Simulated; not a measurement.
What is wrong with this input? (Ni3Ge)

Intended: Ni3Ge, PBEsol, plane waves and PAW. The input:

```yaml
crystal:
  lattice:
    - [3.5303341067, 0.0, 0.0]
    - [0.0, 3.5303341067, 0.0]
    - [0.0, 0.0, 3.5303341067]
  atoms:
    - { symbol: Ni, position: [0.5, 0.0, 0.5] }
    - { symbol: Ni, position: [0.0, 0.5, 0.5] }
    - { symbol: Ni, position: [0.5, 0.5, 0.0] }
    - { symbol: Ge, position: [0.0, 0.0, 0.0] }
basis:
  ecutwfc: 90
kpoints:
  mp_grid: { grid: [12, 12, 12] }
hamiltonian:
  xc: pbesol
scf:
  occupations: { method: gaussian, width: 0.1 }
  max_iter: 76
output:
  forces: true
  stress: true
  eigenvalues: true
```

Command:

```bash
dft run input.yaml --threads 1 --pin off --max-ram 2560MiB --backend cpu --events-out ev --progress --plain --runs-dir out
```

From the log (HF is the Harris–Foulkes energy, dr2 the density residual in eV):

```text
Pseudopotential: Ge, paw, valence charge 14, recommended cutoff 420 eV (normal)
Crystal: 4 atoms, lattice volume = 43.999 Å³
Basis set: ecut = 90 eV, 81 PW (Γ), exchange–correlation on 24×24×24 points (8 copies of the dense FFT grid, shifted against one another)
Bands: 41, of which v1, the nominal top of the filled ones, is band 34 counted from 1 (33 counted from 0)
Symmetry: 48 space group operations
Space group: Pm-3m (ITA 221), of the structure as read, at distance tolerance 3.5e-5 Å
k-points: 84 of 1728
PAW frozen core: Ni, regenerated for the run's functional, and the local potential with it (the file was generated under x = pbe(κ = 0.804, μ = 0.2195), c = pbe(β = 0.0667))
PAW frozen core: Ge, regenerated for the run's functional, and the local potential with it (the file was generated under x = pbe(κ = 0.804, μ = 0.2195), c = pbe(β = 0.0667))
Initial density: superposition of atomic densities, corrected by the library's trained network
SCF iter   1: HF=-20704.151727 eV  Δρ=2.87e0  dr2=2.06e3
SCF iter   2: HF=-19250.661803 eV  Δρ=5.33e-1  dr2=1.85e2
SCF iter   3: HF=-19174.952499 eV  Δρ=3.12e-1  dr2=3.46e1
SCF iter   4: HF=-19160.613921 eV  Δρ=1.04e-1  dr2=1.00e1
   ...
SCF iter  10: HF=-19156.910460 eV  Δρ=1.57e-4  dr2=8.63e-6
SCF iter  11: HF=-19156.910458 eV  Δρ=5.06e-5  dr2=9.04e-7
SCF iter  12: F=-19156.910457 eV  HF=-19156.910457 eV  Δρ=3.61e-6  dr2=4.33e-9
SCF 1 converged in 12 iterations: F = -19156.910457 eV  dr2 = 4.33e-9
SCF converged after 12 iterations
Free energy (F): -19156.910457 eV
E sigma→0 (E₀):  -19156.904587 eV
Entropy (-TS):   -0.011740 eV (-2.935 meV/atom)
Fermi energy:    30.658338 eV
--- Forces (eV/Å), atoms counted from 1 ---
  atom   1  Ni     0.00000000    -0.00000000    -0.00000000
  atom   2  Ni     0.00000000     0.00000000    -0.00000000
  atom   3  Ni     0.00000000     0.00000000     0.00000000
  atom   4  Ge    -0.00000000    -0.00000000    -0.00000000
--- Stress (GPa, compression-positive) ---
    -1790.871695      -0.000000      -0.000000
       -0.000000   -1790.871695       0.000000
        0.000000       0.000000   -1790.871695
  P = ⅓ Tr σ = -1790.8717 GPa (-17908.717 kbar)
```

Task: The run finished without an error. What is wrong all the same?

Result: The fault is a cutoff far under the potentials' need. The plane waves can't represent the pseudo-wavefunctions. The cure is the recommended cutoff.

Fix (which also takes the iteration limit of the reference run):

```diff
 basis:
-  ecutwfc: 90
+  ecutwfc: 420
 scf:
-  max_iter: 76
```

Result of the mended run: a pressure of -0.99 GPa, no gap. The faulty run's energy lay 628 eV per atom higher.

The mended run took 21 s on 1 thread of Intel(R) Xeon(R) Processor @ 2.50GHz (Skylake/Cascade Lake), on a shared host, peak memory 0.43 GiB.